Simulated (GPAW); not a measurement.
Al:

```
CELL_PARAMETERS angstrom
0.00000 2.02481 2.02481
2.02481 0.00000 2.02481
2.02481 2.02481 0.00000
ATOMIC_POSITIONS crystal
Al 0.00000 0.00000 0.00000
```

```yaml
Program: GPAW 26.7.0
Task: relaxation of cell and atoms
Functional: PBEsol
Dispersion: D4
Potentials_or_basis: PAW data sets generated in the run's folder for this functional
Cutoff: 600 eV
Basis: pw
k_mesh: 11 × 11 × 11
Occupations: fermi-dirac, width 0.05 eV
Spin: no spin polarisation
```

At the start: pressure -3.6 GPa; volume 16.60 Å³/atom.

Where does the relaxation end?

Over 3 steps the energy falls by 8.5 meV/atom and the volume is 15.85 Å³/atom (-4.5 %); space group Fm-3m (No. 225, to 0.05 Å).

Step by step:
```
step  energy change (eV)  largest force (eV/Å)  pressure (GPa)  volume (Å³)
   1              0.0000                0.0000           -3.61        16.60
   2             -0.0050                0.0000           -2.40        16.34
   3             -0.0085                0.0000            0.14        15.85
```

Final structure:
```yaml
crystal:
  lattice:
    - [0.00000, 1.99369, 1.99369]
    - [1.99369, 0.00000, 1.99369]
    - [1.99369, 1.99369, 0.00000]
  atoms:
    - { symbol: Al, position: [0.00000, 0.00000, 0.00000] }
```

The cell as given is a measured one (16.60 Å³/atom); PBEsol+D4 puts the equilibrium volume -4.5 % from it, thermal expansion not counted.

Caveat: the real-space grid changes only in steps as the cell moves; pairwise dispersion overbinds metals, which lowers pressure and volume.

Cost: a run of the PBEsol+D4 cell relaxation behind this needed 20 s of wall time on one thread of Arm Neoverse V1. The host was shared, so the time is rough.
